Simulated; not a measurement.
# MnAu: the effect of functional

MnAu:

```xyz
2
Lattice="3.1887 0.0000 0.0000 0.0000 3.1887 0.0000 0.0000 0.0000 3.3099" Properties=species:S:1:pos:R:3 pbc="T T T"
Au    0.0000    0.0000    0.0000
Mn    1.5944    1.5944    1.6549
```

The cell comes from a database or a generator and needn't be the stable form of this composition.

Alike in all runs:

```yaml
Program: an electronic-structure code
Task: band structure
Potentials_or_basis: all-electron LAPW, scalar-relativistic
Cutoff: 248 eV (chosen from the basis error)
Basis_error_allowed: 0.001 eV/atom
k_mesh: 8 × 8 × 8
Occupations: fermi-dirac, width 0.05 eV
Spin: collinear spin, ferromagnetic start
Starting_moments: "[0.0, 4.0] μB"
```

Problem. One run gave: pressure -7.8 GPa; moment 4.11 μB. Which functional did it use?
A. PBEsol
B. PBE
C. LDA

Solution. A.

| functional | pressure (GPa) | moment (μB) |
| --- | --- | --- |
| PBE | -1.5 | 4.11 |
| LDA | -13.2 | 4.02 |
| PBEsol | -7.8 | 4.11 |

Wall time of the runs with 2 atoms in the input: PBEsol band structure, 40 s; LDA band structure, 41 s; PBE band structure, 42 s. They ran on 2 threads of Arm Neoverse V1. The times give a sense of scale, and aren't a controlled comparison. The hosts were shared, and the program was a development build.
